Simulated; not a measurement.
**AgBr: competing structures**

Theory: DFT PBE+D3(BJ), scalar-relativistic, plane waves, PAW. All cells share a 420 eV cutoff and Γ-centred k meshes spaced at most about 0.3 Å⁻¹ (2π included). No spin polarisation.

Formation energies are uncorrected and refer to the elements' standard structures at the same level. The references include crystalline Br.

All energies are static (0 K, no zero-point motion). The comparison covers the computed candidates alone. Kohn–Sham gaps at this level usually fall short of measured ones.

Invented guesses and database cells were relaxed alike, and ends that match in structure were merged. ΔE counts from the first row. Coordination counts Br atoms around Ag (those within 1.25 times the shortest such distance or 1.15 times the sum of covalent radii, 1.27 where that leaves under three). The ends were matched against large subsets of the Crystallography Open Database and the Materials Project, so a missing match doesn't prove that a structure is unreported.

| # | reached from | type and space group | atoms | Å³/atom | coordination | ΔE (meV/atom) | gap on mesh (eV) | in databases | checks |
| --- | --- | --- | --- | --- | --- | --- | --- | --- | --- |
| 1 | a Materials Project cell | rock salt, Fm-3m (No. 225) | 2 | 23.5 | Ag 6 | 0 | 0.67 | Materials Project, matches COD | - |
| 2 | a relaxed cell, shaken at random and relaxed again | nickel arsenide, P6_3/mmc (No. 194) | 4 | 23.7 | Ag 6 | 7 | 0.61 | no match | phonons real on a 2×2×1 q mesh, imaginary between its points (to 31i cm⁻¹, which can come from the interpolation) |
| 3 | sheets of the AgI type stacked in turn, changed on relaxing | P6_3/mmc (No. 194) | 4 | 23.5 | Ag 6 | 57 | 0.57 | no match | - |

The lowest: Space group Fm-3m (No. 225), cubic, a = 5.731 Å. Ag is surrounded by 6 Br at 2.87 Å; around Br lie 6 Ag at 2.87 Å. Its energy over the elements is −0.279 eV/atom. It is a structure that the Crystallography Open Database (COD) lists.

```xyz
2
Lattice="0.0000 2.8655 2.8655 2.8655 0.0000 2.8655 2.8655 2.8655 0.0000" Properties=species:S:1:pos:R:3 pbc="T T T"
Ag    0.0000    0.0000    0.0000
Br    2.8655    2.8655    2.8655
```

The second: Space group P6_3/mmc (No. 194), hexagonal, a = 4.194 Å, c = 6.231 Å. Ag has 6 Br at 2.88 Å and 2 Ag at 3.12 Å; Br has 6 Ag at 2.88 Å. Counting Br atoms around Ag, the first and the second both have Ag 6. Shaken at random and relaxed again, row 3 falls into row 2, 50 meV/atom lower, so it is a saddle point or a shallow minimum. Cells without such a test can be saddle points. Some candidate types were left out of the draw beforehand, so a known form may be missing.
